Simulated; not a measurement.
The system is Ru.

```
Ru
1.0
     2.70580    0.00000    0.00000
    -1.35290    2.34329    0.00000
     0.00000    0.00000    4.28190
Ru
2
Direct
  0.66667 0.33333 0.75000
  0.33333 0.66667 0.25000
```

Program: an electronic-structure code. Alike in all runs: task band structure; potentials or basis all-electron LAPW, scalar-relativistic; no spin polarisation; cell as given; k mesh 11 × 11 × 6; smearing fermi-dirac 0.05 eV; basis error allowed 0.001 eV/atom.

Question: Order these runs on this cell by their pressure, lowest first.
A. level LDA; cutoff (eV) 280
B. level r2SCAN; cutoff (eV) 281
C. level PBEsol; cutoff (eV) 281

Answer: A (-12.1 GPa), C (-6.2 GPa), B (-1.9 GPa).

Runs at the PBE level aren't shown here.

Run times: 3 timed runs behind this (inputs of 2 atoms) took 26 to 29 s of wall time each, on one thread of Arm Neoverse V1. The hosts were shared with other jobs. The program was a development build.
